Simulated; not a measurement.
# Ti3Hg: relaxing cell and atoms

The start is Ti3Hg, a crystal from a database, its volume scaled a little. Where does it settle when we relax cell and atoms, and what is it like there?

Program: an electronic-structure code. Level of theory: DFT, PBE, no spin polarisation, plane waves, PAW. These are calculated values, not measurements.

### Step 1. The system as given

It takes space group Pm-3n (No. 223, cubic). Conventional cell: a = 5.230 Å, b = 5.230 Å, c = 5.230 Å, α = 90.00°, β = 90.00°, γ = 90.00°. Ti (site symmetry -4m2) is surrounded by 2 Ti at 2.62 Å and 4 Hg at 2.92 Å. Hg (site symmetry m-3) is surrounded by 12 Ti at 2.92 Å.

In its conventional cell, by symmetry (the run takes the cell typed in the input):

```cif
data_structure
_symmetry_space_group_name_H-M 'Pm-3n'
_symmetry_Int_Tables_number 223
_cell_length_a 5.2302
_cell_length_b 5.2302
_cell_length_c 5.2302
_cell_angle_alpha 90.000
_cell_angle_beta 90.000
_cell_angle_gamma 90.000
_cell_volume 143.07
loop_
_atom_site_label
_atom_site_type_symbol
_atom_site_symmetry_multiplicity
_atom_site_Wyckoff_symbol
_atom_site_fract_x
_atom_site_fract_y
_atom_site_fract_z
_atom_site_occupancy
Ti1 Ti 6 c 0.25000 0.00000 0.50000 1
Hg1 Hg 2 a 0.00000 0.00000 0.00000 1
```

It starts from an earlier solution of the starting cell (checkpoint.read).

### Step 2. Relaxing

Input file input.yaml:

```yaml
crystal:
  lattice:
    - [5.2302073, 0.0, 0.0]
    - [0.0, 5.2302073, 0.0]
    - [0.0, 0.0, 5.2302073]
  atoms:
    - { symbol: Ti, position: [0.25, 0.0, 0.5] }
    - { symbol: Ti, position: [0.5, 0.75, 0.0] }
    - { symbol: Ti, position: [0.75, 0.0, 0.5] }
    - { symbol: Ti, position: [0.5, 0.25, 0.0] }
    - { symbol: Ti, position: [0.0, 0.5, 0.75] }
    - { symbol: Ti, position: [0.0, 0.5, 0.25] }
    - { symbol: Hg, position: [0.0, 0.0, 0.0] }
    - { symbol: Hg, position: [0.5, 0.5, 0.5] }
  symmetry: { tolerance: 0.0003 }
kpoints:
  mp_grid: { grid: [7, 7, 7], shift: [0, 0, 0] }
magnetization:
  spin_polarized: false
scf:
  occupations: { method: fermi_dirac }
  lower_state_search: "off"
hamiltonian:
  pseudopotentials: { kind: paw }
  xc: pbe
basis:
  ecutwfc: 420
  fft_grid_basis: typed
relax:
  max_steps: 80
  cell: { p_target: 0.0 }
  f_tol: 0.03
output:
  forces: true
  stress: true
  eigenvalues: true
  bader: true
  populations: true
  elf: true
  write_potential: true
  volumetric_format: npy
  dos:
    e_range: [-12, 8]
    de: 0.05
    projected: { site_lists: { Hg: [Hg], Ti: [Ti] } }
checkpoint:
  read: saved_state
```

Command:

```bash
dft run input.yaml --threads 2 --pin off --max-ram 2560MiB --backend cpu --events-out ev --progress --plain --runs-dir out
```

Q: Predict the outcome of this session. Wanted: moves; energy gained; largest move; cell; volume; pressure at the end; character; Bader charges.

As calculated:

| quantity | value |
| --- | --- |
| moves | 2 |
| energy gained | 2.4 meV/atom |
| largest move | 0.00 Å |
| space group (0.01 Å), before / after | Pm-3n / Pm-3n |
| cell | a = 5.197 Å, b = 5.197 Å, c = 5.197 Å, α = 90.00°, β = 90.00°, γ = 90.00° |
| volume | 17.54 Å³/atom (-1.9 %) |
| pressure at the end | 0.00 GPa |
| formation energy (elements from separate runs) | -0.12 eV/atom |
| character | metal |
| density of states, mean within 0.25 eV of the Fermi level | 6.5 per eV per cell |
| Bader charges | Ti +0.66, Hg -1.99 e |

What this shows: The volume shrank by 1.9 %, and the atoms end where they began within the cell; the energy fell by 2.4 meV per atom. With 48 symmetry operations imposed, the end may be a saddle point towards distortions that break them. The cell is metallic; within 0.25 eV of the Fermi level the density of states averages 6.5 per eV per cell, mostly Ti d (87 %). Set against separate runs on the elements (Ti hcp, alpha-Hg (rhombohedral)), it forms at -0.12 eV per atom, a bound cell by that test. Ti loses most charge (+0.66 e on average) and Hg gains most (-1.99 e).

Timing: the run behind this (8 atoms in its input) took 1.8 min on 2 threads of Arm Neoverse N1, with a peak memory of 0.54 GiB. The host was shared with other jobs. The program was a development build.
